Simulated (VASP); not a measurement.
Crystal: CsI.

```
CELL_PARAMETERS angstrom
4.44152 0.00000 0.00000
0.00000 4.44152 0.00000
0.00000 0.00000 4.44152
ATOMIC_POSITIONS crystal
Cs 0.00000 0.00000 0.00000
I 0.50000 0.50000 0.50000
```

The cell isn't the ideal one: volume scaled by 0.92.

| Quantity | Value |
| --- | --- |
| Program | VASP 6.6.1 |
| Task | relaxation of cell and atoms |
| Functional | RPBE |
| Potentials or basis | VASP PAW PBE potentials, release 64 (Cs_sv_GW, I_GW) |
| Cutoff | 680 eV |
| k mesh | 5 × 5 × 5 |
| Occupations | tetrahedron |
| Spin | spin-orbit coupling, no magnetisation |

At the start: pressure 3.6 GPa; volume 43.81 Å³/atom.

Question: Where does the relaxation end?

Answer: Over 4 steps the energy falls by 118.0 meV/atom and the volume is 57.21 Å³/atom (+30.6 %); space group Pm-3m (No. 221, to 0.05 Å).

The path:
```tsv
step	energy change (eV)	largest force (eV/Å)	pressure (GPa)	volume (Å³)
1	0.0000	0.0000	3.56	87.62
2	-0.1850	0.0000	1.27	100.55
3	-0.2311	0.0000	0.34	110.22
4	-0.2361	0.0000	0.05	114.42
```

Final structure:
```
Cs I
1.0
     4.85482    0.00000    0.00000
     0.00000    4.85482    0.00000
     0.00000    0.00000    4.85482
Cs I
1 1
Direct
  0.00000 0.00000 0.00000
  0.50000 0.50000 0.50000
```

Caveat: the PAW data sets were made with another functional, which shifts forces and pressure a little.

The RPBE cell relaxation with spin-orbit coupling behind this (2 atoms in its input) took 5.8 min of wall time on one MPI rank of Intel Xeon 6975P-C (Granite Rapids). Command: `mpirun -np 1 vasp_ncl > vasp.out`. The host was shared with other jobs.
